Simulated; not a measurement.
# Zinc, hcp under LDA: convergence with the plane-wave cutoff

A convergence test of the plane-wave cutoff. The geometry was relaxed under LDA beforehand and stays fixed; 9 values are run, from 150 to 800 eV. Wanted are the values from which on the energy stays within 10 and 1 meV/atom, and the pressure within 0.5 GPa, of the last run. Within the series other settings stay, but some runs also write fields, which adds to their time. Spin polarisation is left out.

Method: DFT LDA, plane waves with PAW, scalar-relativistic.

**What is known from experiment.**

Zinc: structure, compression and core levels

Zinc is a hexagonal close-packed metal whose cell is stretched along $c$, so that bonding within the basal layers is stronger than between them. The anisotropy shows in the linear thermal expansion at 6.2 GPa, $15\times10^{-6}$ K$^{-1}$ along $a$ and $65\times10^{-6}$ K$^{-1}$ along $c$, from synchrotron diffraction on foil in a diamond-anvil cell with NaCl as medium [1]; the source finds both close to ambient-pressure values [1].

Compression reduces $c/a$. At room temperature the ratio falls to $\sqrt{3}$ near 10 GPa; at 600 K this takes 10.4 GPa [1]. This is the proposed isomorphic change from hcp to hcp′, with no discernible jump in volume [1]. A third-order Birch-Murnaghan fit to room-temperature data spanning both regimes gives $V_0 = 30.6 \pm 0.1$ Å$^3$ for the two-atom cell, $B_0 = 63 \pm 2$ GPa and $B_0' = 5.6 \pm 0.4$ [1]. Thermal expansion makes this volume roughly 2% larger than that of a static lattice, and the bulk modulus correspondingly lower.

Photoemission puts the Zn $2p_{3/2}$ level of a sputtered zinc film at 1021.8 eV [2]. The L$_3$ absorption edge of a 309 nm evaporated film, read at half the slope, lies at 1021.0 eV [4]. The L$_2$ edge from the same spectrum, 1048.0 eV [4], is doubtful: it implies a $2p$ splitting of 27.0 eV, against the usual 23 eV or so.

For ten monolayers of zinc on n-type GaP(100) at 298 K, the $3d$ peak lies at $-10.6 \pm 0.1$ eV relative to the Fermi level, with its spin-orbit components unresolved [3]; this describes a supported overlayer, not bulk zinc.

Sources

[1] "High-pressure high-temperature phase diagram of zinc" (2018, arXiv:1806.09412)
[2] "Zn1−xTex Ovonic Threshold Switching Device Performance and its Correlation to Material Parameters" (2018, doi:10.1038/s41598-018-30207-0)
[3] "Ultrafast time-resolved extreme ultraviolet (XUV) photoelectron spectroscopy of hole transfer in a Zn/n-GaP Schottky junction" (2018, doi:10.1063/1.5046776)
[4] "Demonstration of Near Edge X-ray Absorption Fine Structure Spectroscopy of Transition Metals Using Xe/He Double Stream Gas Puff Target Soft X-ray Source" (2021, doi:10.3390/ma14237337)

The runs below aren't set against these values.

### 1 The system as given

The structure is hexagonal, space group P6_3/mmc (No. 194). The conventional cell has a = 2.571 Å, b = 2.571 Å, c = 4.736 Å, α = 90.00°, β = 90.00°, γ = 120.00°. Zn (site symmetry -6m2) has 12 Zn at 2.57 to 2.79 Å as nearest neighbours.

As a file:

```xyz
2
Lattice="2.5710 0.0000 0.0000 -1.2855 2.2265 0.0000 0.0000 0.0000 4.7362" Properties=species:S:1:pos:R:3 pbc="T T T"
Zn    0.0000    1.4844    1.1840
Zn    1.2855    0.7422    3.5521
```

### 2 The usual settings first

Input file input.yaml:

```yaml
crystal:
  lattice:
    - [2.5709734941, 0.0, 0.0]
    - [-1.285486747, 2.2265283583, 0.0]
    - [0.0, 0.0, 4.7361908757]
  atoms:
    - { symbol: Zn, position: [0.3333333333, 0.6666666667, 0.25] }
    - { symbol: Zn, position: [0.6666666667, 0.3333333333, 0.75] }
hamiltonian:
  xc: lda
  pseudopotentials:
    kind: paw
    paw:
      Zn: "pseudopotentials/Zn.paw"
basis:
  ecutwfc: 420
  fft_grid_basis: typed
kpoints:
  mp_grid: { grid: [23, 23, 11], shift: [0, 0, 0] }
magnetization:
  spin_polarized: false
scf:
  occupations: { method: fermi_dirac, width: 0.1 }
  lower_state_search: "off"
output:
  stress: true
```

On the command line:

```
$ dft run input.yaml --threads 2 --pin off --max-ram 5120MiB --backend cpu --events-out ev --progress --plain --runs-dir out
```

The log of the run (excerpt; [...] marks lines left out):

```text
Warning: <dir> the record states the generating functional pbe (its physics header spells it `PBE`), which answers neither for hamiltonian.xc's functional nor for the lda family's — results may be inconsistent (PPs are generated against a specific XC)
Warning: RAYON_NUM_THREADS=2 ignored (pool sized by the plan → 2); use --threads N
[...]
Pseudopotentials: kind: paw
Pseudopotential: Zn, paw, valence charge 12, recommended cutoff 420 eV (normal), <dir>
Functional definition: SPW92
[...]
Crystal: 2 atoms, lattice volume = 27.112 Å³
Basis set: ecut = 420 eV, 525 PW (Γ)
Bands: 16, of which v1, the nominal top of the filled ones, is band 12 counted from 1 (11 counted from 0)
Symmetry: 24 space group operations
Space group: P63/mmc (ITA 194), of the structure as read, at distance tolerance 3.0e-5 Å
k-points: 336 of 5819
[...]
SCF iter   1: F=—  HF=-6492.519390 eV  |F-HF|=—  |Δ(HF+E_count)|=         —  Δρ=6.17e-3  dr2=3.71e-3  ethr=1.77e-3  ⟨swp⟩=5.2  Hψ=26155  notcnv=0
[...]
SCF iter   6: F=-6492.518725 eV  HF=-6492.518725 eV  |F-HF|=5.55e-10  |Δ(HF+E_count)|=   8.27e-8  Δρ=5.89e-6  dr2=3.81e-9  ethr=4.17e-10  ⟨swp⟩=4.3  Hψ=19720  notcnv=0
[...]
SCF converged after 6 iterations
Free energy (F): -6492.518725 eV
[...]
E sigma→0 (E₀):  -6492.511966 eV
Entropy (-TS):   -0.013518 eV (-6.759 meV/atom)
Fermi energy:    12.463046 eV
[...]
--- Stress (GPa, compression-positive) ---
        0.073830      -0.000000       0.000000
       -0.000000       0.073830       0.000000
        0.000000       0.000000      -0.012702
  P = ⅓ Tr σ = 0.0450 GPa (0.450 kbar)
```

Wall time 2.4 s (2 threads of Intel Xeon Platinum 8488C (Sapphire Rapids), shared host); peak memory 0.54 GiB.

### 3 With a cutoff of 150 eV

The run at 150 eV.

Changes to input.yaml since step 2:

```diff
@@ -15,6 +15,6 @@
 basis:
-  ecutwfc: 420
+  ecutwfc: 150
   fft_grid_basis: typed
 kpoints:
-  mp_grid: { grid: [23, 23, 11], shift: [0, 0, 0] }
+  mp_grid: { grid: [14, 14, 7], shift: [0, 0, 0] }
 magnetization:
@@ -26 +26,5 @@
   stress: true
+  write_density: true
+  write_potential: true
+  elf: true
+  volumetric_format: npy
```

On the command line:

```
$ dft run input.yaml --threads 2 --pin off --max-ram 5120MiB --backend cpu --events-out ev --progress --plain --runs-dir out
```

The log of the run (excerpt; [...] marks lines left out):

```text
Warning: basis.ecutwfc = 150 eV is below the records' recommended 420 eV, and the density's cutoff is lower with it unless basis.ecutrho_ratio is high enough to keep the records' density cutoff: compare with a run at a higher cutoff
Warning: <dir> the record states the generating functional pbe (its physics header spells it `PBE`), which answers neither for hamiltonian.xc's functional nor for the lda family's — results may be inconsistent (PPs are generated against a specific XC)
Warning: RAYON_NUM_THREADS=2 ignored (pool sized by the plan → 2); use --threads N
[...]
Pseudopotentials: kind: paw
Pseudopotential: Zn, paw, valence charge 12, recommended cutoff 420 eV (normal), <dir>
Functional definition: SPW92
[...]
Crystal: 2 atoms, lattice volume = 27.112 Å³
Basis set: ecut = 150 eV, 123 PW (Γ)
Bands: 16, of which v1, the nominal top of the filled ones, is band 12 counted from 1 (11 counted from 0)
Symmetry: 24 space group operations
Space group: P63/mmc (ITA 194), of the structure as read, at distance tolerance 3.0e-5 Å
k-points: 96 of 1372
[...]
SCF iter   1: F=—  HF=-6451.311833 eV  |F-HF|=—  |Δ(HF+E_count)|=         —  Δρ=3.88e-1  dr2=1.94e1  ethr=1.77e-3  ⟨swp⟩=3.2  Hψ=5895  notcnv=0
[...]
SCF iter   9: F=-6430.905610 eV  HF=-6430.905610 eV  |F-HF|=9.09e-13  |Δ(HF+E_count)|=   1.67e-9  Δρ=1.06e-7  dr2=1.16e-12  ethr=1.37e-11  ⟨swp⟩=3.0  Hψ=6902  notcnv=0
[...]
SCF converged after 9 iterations
Free energy (F): -6430.905610 eV
[...]
E sigma→0 (E₀):  -6430.897753 eV
Entropy (-TS):   -0.015714 eV (-7.857 meV/atom)
Fermi energy:    11.847899 eV
[...]
--- Stress (GPa, compression-positive) ---
       34.900678      -0.000000       0.000000
        0.000000      34.900678       0.000000
        0.000000       0.000000     -37.668706
  P = ⅓ Tr σ = 10.7109 GPa (107.109 kbar)
--- Band table (eV; the first three rows and the last of 96) ---
  k-point 0: bands = ["-4.4268", "-4.3567", "-4.3567", "-4.2029", "-3.9470", "-3.9470", "-3.2817", "-3.2817", "-1.9514", "-1.9514", "0.7215", "8.0103", "8.0966", "26.4442", "30.0969", "30.0969"]
[...]
```

Run time: 1 s. Hardware: 2 threads of Intel Xeon Platinum 8488C (Sapphire Rapids), shared host; peak memory 0.41 GiB.

### 4 With a cutoff of 200 eV

The run at 200 eV.

Changes to input.yaml since step 3:

```diff
@@ -15,3 +15,3 @@
 basis:
-  ecutwfc: 150
+  ecutwfc: 200
   fft_grid_basis: typed
@@ -26,5 +26 @@
   stress: true
-  write_density: true
-  write_potential: true
-  elf: true
-  volumetric_format: npy
```

On the command line:

```
$ dft run input.yaml --threads 2 --pin off --max-ram 5120MiB --backend cpu --events-out ev --progress --plain --runs-dir out
```

The log of the run (excerpt; [...] marks lines left out):

```text
Warning: basis.ecutwfc = 200 eV is below the records' recommended 420 eV, and the density's cutoff is lower with it unless basis.ecutrho_ratio is high enough to keep the records' density cutoff: compare with a run at a higher cutoff
Warning: <dir> the record states the generating functional pbe (its physics header spells it `PBE`), which answers neither for hamiltonian.xc's functional nor for the lda family's — results may be inconsistent (PPs are generated against a specific XC)
Warning: RAYON_NUM_THREADS=2 ignored (pool sized by the plan → 2); use --threads N
[...]
Pseudopotentials: kind: paw
Pseudopotential: Zn, paw, valence charge 12, recommended cutoff 420 eV (normal), <dir>
Functional definition: SPW92
[...]
Crystal: 2 atoms, lattice volume = 27.112 Å³
Basis set: ecut = 200 eV, 173 PW (Γ)
Bands: 16, of which v1, the nominal top of the filled ones, is band 12 counted from 1 (11 counted from 0)
Symmetry: 24 space group operations
Space group: P63/mmc (ITA 194), of the structure as read, at distance tolerance 3.0e-5 Å
k-points: 96 of 1372
[...]
SCF iter   1: F=—  HF=-6482.674454 eV  |F-HF|=—  |Δ(HF+E_count)|=         —  Δρ=1.14e-1  dr2=1.54e0  ethr=1.77e-3  ⟨swp⟩=3.6  Hψ=6307  notcnv=0
[...]
SCF iter   7: F=-6479.444658 eV  HF=-6479.444658 eV  |F-HF|=4.92e-9  |Δ(HF+E_count)|=   1.11e-7  Δρ=6.01e-6  dr2=5.97e-9  ethr=4.17e-10  ⟨swp⟩=3.1  Hψ=4251  notcnv=0
[...]
SCF converged after 7 iterations
Free energy (F): -6479.444658 eV
[...]
E sigma→0 (E₀):  -6479.437855 eV
Entropy (-TS):   -0.013605 eV (-6.803 meV/atom)
Fermi energy:    12.056838 eV
[...]
--- Stress (GPa, compression-positive) ---
       -8.868087      -0.000000       0.000000
       -0.000000      -8.868087       0.000000
        0.000000       0.000000      -9.886884
  P = ⅓ Tr σ = -9.2077 GPa (-92.077 kbar)
```

Wall time 0.71 s (2 threads of Intel Xeon Platinum 8488C (Sapphire Rapids), shared host); peak memory 0.41 GiB.

### 5 With a cutoff of 250 eV

The run at 250 eV.

Changes to input.yaml since step 4:

```diff
@@ -15,3 +15,3 @@
 basis:
-  ecutwfc: 200
+  ecutwfc: 250
   fft_grid_basis: typed
```

On the command line:

```
$ dft run input.yaml --threads 2 --pin off --max-ram 5120MiB --backend cpu --events-out ev --progress --plain --runs-dir out
```

The log of the run (excerpt; [...] marks lines left out):

```text
Warning: basis.ecutwfc = 250 eV is below the records' recommended 420 eV, and the density's cutoff is lower with it unless basis.ecutrho_ratio is high enough to keep the records' density cutoff: compare with a run at a higher cutoff
Warning: <dir> the record states the generating functional pbe (its physics header spells it `PBE`), which answers neither for hamiltonian.xc's functional nor for the lda family's — results may be inconsistent (PPs are generated against a specific XC)
Warning: RAYON_NUM_THREADS=2 ignored (pool sized by the plan → 2); use --threads N
[...]
Pseudopotentials: kind: paw
Pseudopotential: Zn, paw, valence charge 12, recommended cutoff 420 eV (normal), <dir>
Functional definition: SPW92
[...]
Crystal: 2 atoms, lattice volume = 27.112 Å³
Basis set: ecut = 250 eV, 247 PW (Γ)
Bands: 16, of which v1, the nominal top of the filled ones, is band 12 counted from 1 (11 counted from 0)
Symmetry: 24 space group operations
Space group: P63/mmc (ITA 194), of the structure as read, at distance tolerance 3.0e-5 Å
k-points: 96 of 1372
[...]
SCF iter   1: F=—  HF=-6490.474161 eV  |F-HF|=—  |Δ(HF+E_count)|=         —  Δρ=2.81e-2  dr2=8.73e-2  ethr=1.77e-3  ⟨swp⟩=3.7  Hψ=6651  notcnv=0
[...]
SCF iter   7: F=-6490.104033 eV  HF=-6490.104033 eV  |F-HF|=2.73e-12  |Δ(HF+E_count)|=   7.97e-9  Δρ=4.16e-7  dr2=2.26e-11  ethr=1.10e-10  ⟨swp⟩=2.0  Hψ=4611  notcnv=0
[...]
SCF converged after 7 iterations
Free energy (F): -6490.104033 eV
[...]
E sigma→0 (E₀):  -6490.097298 eV
Entropy (-TS):   -0.013471 eV (-6.735 meV/atom)
Fermi energy:    12.340526 eV
[...]
--- Stress (GPa, compression-positive) ---
        1.649673      -0.000000       0.000000
       -0.000000       1.649673       0.000000
        0.000000       0.000000       6.175366
  P = ⅓ Tr σ = 3.1582 GPa (31.582 kbar)
```

Run time: 0.94 s. Hardware: 2 threads of Intel Xeon Platinum 8488C (Sapphire Rapids), shared host; peak memory 0.41 GiB.

### 6 With a cutoff of 300 eV

The run at 300 eV.

Changes to input.yaml since step 5:

```diff
@@ -15,3 +15,3 @@
 basis:
-  ecutwfc: 250
+  ecutwfc: 300
   fft_grid_basis: typed
@@ -26 +26,5 @@
   stress: true
+  write_density: true
+  write_potential: true
+  elf: true
+  volumetric_format: npy
```

On the command line:

```
$ dft run input.yaml --threads 2 --pin off --max-ram 5120MiB --backend cpu --events-out ev --progress --plain --runs-dir out
```

The log of the run (excerpt; [...] marks lines left out):

```text
Warning: basis.ecutwfc = 300 eV is below the records' recommended 420 eV, and the density's cutoff is lower with it unless basis.ecutrho_ratio is high enough to keep the records' density cutoff: compare with a run at a higher cutoff
Warning: <dir> the record states the generating functional pbe (its physics header spells it `PBE`), which answers neither for hamiltonian.xc's functional nor for the lda family's — results may be inconsistent (PPs are generated against a specific XC)
Warning: RAYON_NUM_THREADS=2 ignored (pool sized by the plan → 2); use --threads N
[...]
Pseudopotentials: kind: paw
Pseudopotential: Zn, paw, valence charge 12, recommended cutoff 420 eV (normal), <dir>
Functional definition: SPW92
[...]
Crystal: 2 atoms, lattice volume = 27.112 Å³
Basis set: ecut = 300 eV, 337 PW (Γ)
Bands: 16, of which v1, the nominal top of the filled ones, is band 12 counted from 1 (11 counted from 0)
Symmetry: 24 space group operations
Space group: P63/mmc (ITA 194), of the structure as read, at distance tolerance 3.0e-5 Å
k-points: 96 of 1372
[...]
SCF iter   1: F=—  HF=-6492.281137 eV  |F-HF|=—  |Δ(HF+E_count)|=         —  Δρ=7.52e-3  dr2=5.48e-3  ethr=1.77e-3  ⟨swp⟩=4.1  Hψ=6953  notcnv=0
[...]
SCF iter   6: F=-6492.258136 eV  HF=-6492.258136 eV  |F-HF|=9.69e-9  |Δ(HF+E_count)|=   4.46e-7  Δρ=6.45e-6  dr2=6.99e-9  ethr=4.17e-10  ⟨swp⟩=5.2  Hψ=9459  notcnv=0
[...]
SCF converged after 6 iterations
Free energy (F): -6492.258136 eV
[...]
E sigma→0 (E₀):  -6492.251202 eV
Entropy (-TS):   -0.013868 eV (-6.934 meV/atom)
Fermi energy:    12.413006 eV
[...]
--- Stress (GPa, compression-positive) ---
        2.907147      -0.000000       0.000000
       -0.000000       2.907147       0.000000
        0.000000       0.000000      -1.315230
  P = ⅓ Tr σ = 1.4997 GPa (14.997 kbar)
--- Band table (eV; the first three rows and the last of 96) ---
  k-point 0: bands = ["1.0825", "3.1465", "3.9969", "4.2643", "4.2643", "4.3251", "4.3251", "4.7221", "4.7221", "4.9948", "4.9948", "8.2868", "9.5140", "27.2292", "31.0477", "31.0477"]
[...]
```

It took 1.4 s on 2 threads of Intel Xeon Platinum 8488C (Sapphire Rapids), shared host; peak memory 0.43 GiB.

[end of part 1 of 2]
